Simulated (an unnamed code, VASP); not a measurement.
# Si2S in VASP and in the unnamed code

```
Si S
1.0
     2.71598    0.00000    0.00000
    -1.35799    2.35211    0.00000
     0.00000    0.00000    9.46297
Si S
4 2
Cartesian
  1.3580 0.7840 8.5110
  0.0000 1.5681 3.7795
  1.3580 0.7840 5.6835
  0.0000 1.5681 0.9520
  0.0000 0.0000 7.0972
  0.0000 0.0000 2.3657
```

Alike in both runs: task single point; functional PBE; k mesh 6 × 6 × 2; occupations gaussian, width 0.1 eV; no spin polarisation.

```csv
,VASP,unnamed code
version,VASP 6.6.1,unnamed code
potentials or method,"VASP PAW PBE potentials, release 64 (Si, S)","scalar-relativistic, plane waves, PAW"
plane-wave cutoff (eV),520,420
valence electrons in the cell,28,28
```

|  | VASP | unnamed code | unnamed code less VASP |
| --- | --- | --- | --- |
| gap on the k mesh at the Fermi level (eV) | none | none | - |
| rms of the force components (eV/Å) | 2.575 | 2.582 | +0.0078 |

Atom by atom the forces differ by 0.008 eV/Å (rms over components). A gap of «none» marks a metal or a gap that the smearing closes.

Caveats: the k mesh is coarse (spacing up to 0.45 Å⁻¹), so the values aren't converged; forces of over 1 eV/Å show positions far from the minimum, so gaps and moduli don't describe the material at rest.

Run times:

- unnamed code: 1.8 s of wall time on 1 thread of an Intel Xeon at 2.7 GHz, started by `dft run input.yaml --threads 1 --pin off --max-ram 2560MiB --backend cpu --events-out ev --progress --plain --runs-dir out`.

Each run was timed once on a shared host, so it is rough. A time includes anything else that the run computed. The unnamed code was a development build. These times show the scale of the cost.
